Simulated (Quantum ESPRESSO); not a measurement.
WO3:

```
CELL_PARAMETERS angstrom
3.80620 0.00000 0.00000
0.00000 3.80620 0.00000
0.00000 0.00000 3.80620
ATOMIC_POSITIONS crystal
W 0.00000 0.00000 0.00000
O 0.50000 0.00000 0.00000
O 0.00000 0.50000 0.00000
O 0.00000 0.00000 0.50000
```

The cell comes from a database or a generator and needn't be the stable form of this composition.

| Quantity | Value |
| --- | --- |
| Program | Quantum ESPRESSO 7.5 |
| Task | single point |
| Functional | PBE |
| Potentials or basis | SSSP 1.3 efficiency PBE |
| Cutoff | 748 eV |
| Density cutoff | 5987 eV |
| k mesh | 7 × 7 × 7 |
| Occupations | fermi-dirac, width 0.05 eV |
| Spin | no spin polarisation |

On this cell: pressure 5.0 GPa; largest force zero by symmetry; band gap on the k mesh 0.71 eV, indirect (least direct gap 1.68 eV).

The same run follows on a disturbed copy (atoms moved at random, drawn with an rms of 0.05 Å):

```xyz
4
Lattice="3.8062 0.0000 0.0000 0.0000 3.8062 0.0000 0.0000 0.0000 3.8062" Properties=species:S:1:pos:R:3 pbc="T T T"
W     0.0402   -0.0244   -0.0205
O     1.9116   -0.0345    0.0010
O     0.0032    1.8668    0.0274
O    -0.0122   -0.0359    1.9506
```

Task: What changes?

Result: The energy moves by -1.3 meV/atom; pressure 5.8 GPa; largest force 0.462 eV/Å; band gap on the k mesh 0.82 eV, indirect (least direct gap 1.81 eV).

Forces in eV/Å, atoms in the order of the input:
```
W    0.306  0.091 -0.215
O   -0.267 -0.041  0.374
O   -0.042 -0.015  0.297
O    0.002 -0.035 -0.456
```

Stress tensor (GPa, compression positive):
```
5.56 0.00 0.04
0.00 4.71 0.03
0.04 0.03 7.13
```

The energy falls, though the first cell shows no forces: that form is unstable against this distortion, unless noise or another electronic state is at work.

Caveats: spin-orbit coupling is left out, which moves the levels of the heavy elements; an odd mesh through Γ misses points on the zone boundary, where band edges often lie.

Time and hardware: of two timed runs behind this (PBE single point; inputs of 4 atoms), the shorter took 46 s of wall time and the longer 3.2 min, on one thread of Arm Neoverse V1. Launch command of the longer: `OMP_NUM_THREADS=1 pw.x -in pw.in > pw.out`. The hosts were shared, so the times are rough.
